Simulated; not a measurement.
## How the vibrations of TaN change with volume

Computed with DFT PBE, scalar-relativistic, plane waves, PAW. Plane waves to 420 eV; Γ-centred k mesh 18×18×14; Fermi-Dirac smearing of 0.15 eV. No spin polarisation. Phonons by linear response, acoustic sum rule imposed.

Relaxed structure:
```
CELL_PARAMETERS angstrom
2.95047 0.00000 0.00000
-1.47524 2.55518 0.00000
0.00000 0.00000 2.89735
ATOMIC_POSITIONS crystal
Ta 0.33333 0.66667 0.50000
N 0.00000 0.00000 0.00000
```

In a metal, frequencies depend on the k mesh and the smearing, soft modes most. Spin–orbit coupling is left out, which matters for heavy elements. A semilocal functional can close a gap that the real compound has.

Cells at 0.98 and 1.02 times the equilibrium volume were relaxed in shape and atoms as far as symmetry leaves them free; γ = −d ln ν / d ln V, modes matched by rank.

(1) Give the optical frequencies at Γ (cm⁻¹) at the three volumes and the mode Grüneisen parameters.

(2) What pressures hold the two strained cells, and what bulk modulus follows?

## Answers

(1)
| 0.98 V | V | 1.02 V | γ | degeneracy |
| --- | --- | --- | --- | --- |
| 528 | 510 | 493 | 1.73 | 2 |
| 555 | 530 | 506 | 2.31 | 1 |

(2) 7.10 GPa at 0.98 V and -6.37 GPa at 1.02 V, so B = −dP/d ln V ≈ 337 GPa.

This form isn't the usual stable structure of the compound.

Time and hardware: 6 of the runs behind this took 14 to 62 s of wall time each (median 45 s), on one thread of AMD EPYC 9R45 (Zen 5) or Intel Xeon Platinum 8488C (Sapphire Rapids). The hosts were shared, and the program was a development build.
